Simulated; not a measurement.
SrAs₂Ru₂: experiment and calculation

**The experiment to reproduce.**

From “Magnetic, Thermal, and Transport Properties of Layered Arsenides BaRu2As2 and SrRu2As2”, 2009, arxiv:0901.4582, for a powder of SrAs2Ru2: lattice constant a 4.1713 ± 0.0001 Å; lattice constant c 11.1845 ± 0.0004 Å.

How close the calculation comes is told below.

These are results of DFT PBE, scalar-relativistic, plane waves, PAW, not measurements.

Cutoff 420 eV; k points 12×12×12 on the computed 5-atom cell (Γ-centred); Gaussian smearing, width 0.10 eV; no spin polarisation.

Relaxed structure, symmetry kept:

```cif
data_structure
_symmetry_space_group_name_H-M 'P 1'
_symmetry_Int_Tables_number 1
_cell_length_a 6.4209
_cell_length_b 6.4209
_cell_length_c 6.4209
_cell_angle_alpha 141.803
_cell_angle_beta 141.803
_cell_angle_gamma 55.126
_cell_volume 100.49
loop_
_atom_site_label
_atom_site_type_symbol
_atom_site_fract_x
_atom_site_fract_y
_atom_site_fract_z
_atom_site_occupancy
Sr1 Sr 0.00000 0.00000 0.00000 1
As1 As 0.64189 0.64189 0.00000 1
As2 As 0.35811 0.35811 0.00000 1
Ru1 Ru 0.25000 0.75000 0.50000 1
Ru2 Ru 0.75000 0.25000 0.50000 1
```

```
Space group                                                       : I4/mmm (No. 139)
Volume per atom                                                   : 135.6 bohr³
Formation energy from the elements' standard states (uncorrected) : -0.657 eV/atom
Kohn–Sham band gap                                                : none (metal)
Density of states at the Fermi level                              : 1.72 states/eV per cell
Löwdin character within 0.5 eV of the Fermi level                 : Ru 4d 56 %, As 4p 26 %, unprojected 10 %
Bulk modulus                                                      : 67 GPa
Its pressure derivative                                           : 3.9
Bader charges (e)                                                 : Sr (1 in the cell) 1.40, As (2 in the cell) -0.44, Ru (2 in the cell) -0.26
```

Against the measured lattice constant a of SrAs2Ru2, 4.1713 Å (powder; the paper above), the calculated 4.202 Å is off by +0.7 %. Against the measured lattice constant c of SrAs2Ru2, 11.1845 Å (powder; the paper above), the calculated 11.384 Å is off by +1.8 %. The calculation is for 0 K without zero-point motion.

Cost: 9 runs of about 30 core-minutes in all, on Arm Neoverse V1 (shared hosts).